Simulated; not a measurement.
Relaxed sheet of ZrCl$_{2}$, cell area A = 9.873 Å²:

```xyz
3
Lattice="3.3764 0.0000 0.0000 -1.6882 2.9241 0.0000 0.0000 0.0000 32.8469" Properties=species:S:1:pos:R:3 pbc="T T F"
Cl    0.0000    1.9494   14.7042
Zr    1.6882    0.9747   16.4235
Cl    0.0000    1.9494   18.1427
```

All numbers below come from DFT PBE+D3(BJ), scalar-relativistic, plane waves, PAW. Plane waves to 420 eV, a k mesh through Γ of 9×9×1 on the computed 3-atom cell and Gaussian smearing (0.02 eV); no spin polarisation. No periodic images along c.

Under biaxial strain, atoms relaxed, stress positive in compression; ΔE is the free energy at this smearing, of which the stress is the derivative:

```
strain (%)  σxx (N/m)  σyy (N/m)  ΔE (meV/cell) thickness (Å)
        -2      2.208      2.208          25.97          3.496
        +2     -1.837     -1.837          23.74          3.381
```

Problem. Which in-plane elastic constants follow from the stresses?

Solution. With εxx = εyy = ε the tension along x is (C11 + C12)ε. The central difference gives C11 + C12 = (2.208 − (-1.837))/0.04 = 101.1 N/m and C22 + C12 = 101.1 N/m. The layer modulus for a change of area, (C11 + C22 + 2C12)/4, is 50.6 N/m.

Problem. Do the energies agree?

Solution. The second difference [ΔE(−ε) + ΔE(+ε)]/(A·ε²) = (25.97 + 23.74) meV/(9.873 Å² × 0.0004) × 16.02 N/m per eV/Å² = 201.6 N/m should equal C11 + C22 + 2C12 = 202.2 N/m; they differ by 0.3 %, so the two routes agree. The stress in compression and in tension differ in size because of the third-order constants.

Problem. The unstrained thickness between the outer atoms is 3.438 Å. How does it respond?

Solution. d ln t/dε = (3.381 − 3.496)/(3.438 × 0.04) = -0.84: the sheet thins as it is stretched, as its bonds turn towards the plane.

Problem. The gap on the k mesh is 0.818 eV at −2 %, 0.961 eV unstrained and 1.099 eV at +2 %. What is its slope?

Solution. On the stretched side 69 meV a percent, on the compressed side 72 meV a percent.

Wall times with 3 atoms in the input, where recorded: PBE+D3(BJ) relaxation (5 runs), 27 to 42 s each; PBE+D3(BJ) cell relaxation (2 runs), 31 to 53 s each. They ran on one thread of Arm Neoverse V1 (where recorded). Launch command of the longest: `dft run input.yaml --threads 1 --pin off --max-ram 2560MiB --backend cpu --events-out ev --progress --plain --runs-dir out`. This isn't a like-for-like benchmark. Some hosts were shared, so the times are rough. The program was a development build.
